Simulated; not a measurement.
Runs of the program on TiNi. It takes space group Pm-3m (No. 221, cubic). The conventional cell has a = 2.988 Å, b = 2.988 Å, c = 2.988 Å, α = 90.00°, β = 90.00°, γ = 90.00°. Ni (site symmetry m-3m) is surrounded by 8 Ti at 2.59 Å. Around Ti (site symmetry m-3m) lie 8 Ni at 2.59 Å. The cell comes from a database or a generator and needn't be the stable form of this composition.

```csv
task,level,k mesh,cutoff (eV),smearing,gap on the mesh (eV),pressure (GPa),moment (μB)
single point,PBE,9 × 9 × 9,280,gaussian 0.013 eV,none,3.8,0.35
elastic constants,PBEsol,7 × 7 × 7,297,fermi-dirac 0.05 eV,none,(a),0.00
single point,PBE,9 × 9 × 9,280,gaussian 0.05 eV,none,3.7,0.26
single point,PBE,9 × 9 × 9,280,gaussian 0.019 eV,none,3.8,0.35
single point,PBE,9 × 9 × 9,280,gaussian 0.015 eV,none,3.8,0.35
```

Alike in all rows: potentials or basis all-electron LAPW, scalar-relativistic; spin collinear, ferromagnetic start; cell as given; basis error allowed 0.001 eV/atom.

Task: Estimate the missing entries.

Result: (a) -3.3.

Caveats: the k mesh is thin for a metal, which can move the energy by tens of meV per atom (some runs); a metal's response needs a denser mesh (some runs); the cell is more than 3 GPa from zero pressure, which shifts response properties (some runs); the program listed the state as in doubt (some runs); elastic constants of metals need much finer meshes, so these are rough (some runs).

A gap of «none» marks a metal or a gap under the smearing width.

The runs don't all hold the same shells in valence.

Wall times with 2 atoms in the input: PBE single point (4 runs), 4.5 to 5.4 s each; PBEsol elastic-constant run, 18 s. They ran on 2 threads of AMD EPYC 9R45 (Zen 5). Launch command: `dft run input.yaml --threads 2 --pin off --max-ram 6144MiB --backend cpu --events-out ev --progress --plain --runs-dir out`. Each time covers all that its run computed. The hosts were shared with other jobs. The program was a development build.
